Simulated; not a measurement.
Co3Sn2S2:

```
CELL_PARAMETERS angstrom
2.67869 1.54655 4.37580
-2.67869 1.54655 4.37580
0.00000 -3.09309 4.37580
ATOMIC_POSITIONS crystal
Sn 0.00000 0.00000 0.00000
Sn 0.50000 0.50000 0.50000
Co 0.00000 0.50000 0.00000
Co 0.50000 0.00000 0.00000
Co 0.00000 0.00000 0.50000
S 0.71700 0.71700 0.71700
S 0.28300 0.28300 0.28300
```

Base run:

* Program: an electronic-structure code
* Functional: PBEsol
* Potentials or basis: built-in PAW
* Cutoff: 420 eV (not typed: the program's choice for these potentials)
* k mesh: 5 × 5 × 5
* Occupations: fermi-dirac, width 0.05 eV
* Spin: collinear spin, ferromagnetic start
* Starting moments: [0.0, 0.0, 3.0, 3.0, 3.0, 0.0, 0.0] μB
* Fixed moment: 9 μB

Its results: pressure 14.6 GPa; site moments Sn +0.26, +0.25; Co +2.09; S +0.34 μB; largest force 2.043 eV/Å.

Q: The run is repeated on the same cell with these changes: fixed moment from 9 μB to 7.5 μB; moments at the start from [0.0, 0.0, 3.0, 3.0, 3.0, 0.0, 0.0] to [0.0, 0.0, 2.5, 2.5, 2.5, 0.0, 0.0]. What comes out?

A: Pressure 9.6 GPa; site moments Sn +0.17, +0.18; Co +1.86; S +0.24 μB; largest force 1.500 eV/Å.

Caveats: the total moment is fixed, so each spin has its own Fermi level; the PAW data sets come from PBE, with cores solved anew for the run's functional, which leaves a small shift of forces and pressure; forces of over 1 eV/Å show positions far from the minimum, so gaps and moduli don't describe the material at rest; the thresholds are loose for stress.

Of two timed runs behind this (PBEsol single point; inputs of 7 atoms), the shorter took 6 s of wall time and the longer 6.1 s, on 4 threads of Arm Neoverse V1. Launch command: `dft run input.yaml --threads 4 --pin off --max-ram 11264MiB --backend cpu --events-out ev --progress --plain --runs-dir out`. The hosts were shared with other jobs. The program was a development build.
